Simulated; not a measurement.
Here is a calculation.

File input.yaml:

```yaml
crystal:
  lattice:
    - [2.678695, 1.5465452793, 4.3758]
    - [-2.678695, 1.5465452793, 4.3758]
    - [0.0, -3.0930905587, 4.3758]
  atoms:
    - { symbol: Sn, position: [0.0, 0.0, 0.0] }
    - { symbol: Sn, position: [0.5, 0.5, 0.5] }
    - { symbol: Co, position: [0.0, 0.5, 0.0], spin: 2.0 }
    - { symbol: Co, position: [0.5, 0.0, 0.0], spin: -1.0 }
    - { symbol: Co, position: [0.0, 0.0, 0.5], spin: 2.0 }
    - { symbol: S, position: [0.717, 0.717, 0.717] }
    - { symbol: S, position: [0.283, 0.283, 0.283] }
hamiltonian:
  xc: pbesol
  pseudopotentials: { kind: paw }
magnetization:
  spin_polarized: true
kpoints:
  mp_grid: { grid: [6, 6, 6] }
scf:
  occupations: { method: fermi_dirac, width: 0.05 }
output:
  forces: true
  stress: true
  eigenvalues: true
```

Potentials or basis: built-in PAW.

Command:

```console
$ dft run input.yaml --threads 4 --pin off --max-ram 11264MiB --backend cpu --events-out ev --progress --plain --runs-dir out
```

Q: What does it give for the band gap on the k mesh?

A: None (metal or under the smearing width).

Q: What does it give for the absolute moment?

A: 1.16 μB per cell.

Q: Predict the site moments.

A: Sn -0.01, -0.00; Co +0.32; S +0.01 μB.

Q: What does it give for the pressure?

A: -5.4 GPa.

Forces on the atoms (eV/Å):
```
Sn   0.000  0.000  0.000
Sn   0.000  0.000  0.000
Co   0.000  0.000  0.000
Co   0.000  0.000  0.000
Co   0.000  0.000  0.000
S    0.000  0.000  0.754
S    0.000  0.000 -0.754
```

Caveat: the PAW data sets come from PBE, with cores solved anew for the run's functional, which leaves a small shift of forces and pressure; the starting moments weren't kept. With open d or f shells a metallic result of PBEsol can be an artefact of self-interaction; +U or a hybrid may open a gap.

The PBEsol single point behind this (7 atoms in its input) took 22 s of wall time on 4 threads of Arm Neoverse V2, with a peak memory of 0.91 GiB. The host was shared with other jobs. The program was a development build.
